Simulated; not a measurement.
## YRh: computed DOS

```
Y Rh
1.0
     3.40700    0.00000    0.00000
     0.00000    3.40700    0.00000
     0.00000    0.00000    3.40700
Y Rh
1 1
Direct
  0.50000 0.50000 0.50000
  0.00000 0.00000 0.00000
```

The conventional cell has a = 3.407 Å, b = 3.407 Å, c = 3.407 Å, α = 90.00°, β = 90.00°, γ = 90.00°. Y (atom 1) is surrounded by 8 Rh at 2.95 Å. Around Rh (atom 2) lie 8 Y at 2.95 Å.

The cell is COD entry 2310893, as deposited and not checked against the literature; nothing was relaxed.

The calculation used an electronic-structure code, DFT, PBE, all-electron LAPW, scalar-relativistic.

Settings: a Γ-centred 11×11×11 k mesh, Fermi–Dirac smearing of 0.08 eV, basis error target 0.25 meV/atom, no spin polarisation.

Question: Where is the centre of the filled Rh 4d states between -14 eV and the top of the filled states?

Answer: -2.30 eV from the Fermi level.

Question: Tabulate the density of states.

Answer: States per eV and cell, averaged over 0.6 eV, from -5.8 to 3.6 eV, with energies (bin centres) from the Fermi level; empty bins are left out. The partial columns, the largest 4 alone, are projections on Löwdin-orthogonalised atomic shells (those that the program's projection atoms carry: the occupied ones and, for some elements, an empty d or f shell; other empty shells have no column), summed over atoms of an element. Weights on diffuse s and p shells depend on that basis and aren't pure angular character.
```
E (eV)  total  Rh 4d  Y 4d  Rh 5s  Y 5s
  -5.6   0.06   0.00  0.00   0.02  0.03
  -5.0   0.17   0.00  0.00   0.06  0.08
  -4.4   0.30   0.02  0.02   0.11  0.13
  -3.8   1.65   0.71  0.41   0.27  0.21
  -3.2   4.15   2.78  0.83   0.22  0.25
  -2.6   4.68   3.69  0.80   0.07  0.06
  -2.0   4.79   4.12  0.45   0.11  0.04
  -1.4   2.53   1.91  0.32   0.12  0.11
  -0.8   1.15   0.53  0.35   0.10  0.12
  -0.2   0.64   0.29  0.21   0.07  0.04
   0.4   1.14   0.42  0.49   0.11  0.07
   1.0   1.69   0.41  0.95   0.07  0.14
   1.6   2.14   0.42  1.45   0.05  0.06
   2.2   2.14   0.35  1.52   0.07  0.03
   2.8   1.97   0.18  1.53   0.08  0.06
   3.4   1.43   0.10  1.18   0.03  0.05
```

Timing: the run behind this (2 atoms in its input) took 26 s on one thread (processor not recorded). The program was a development build.
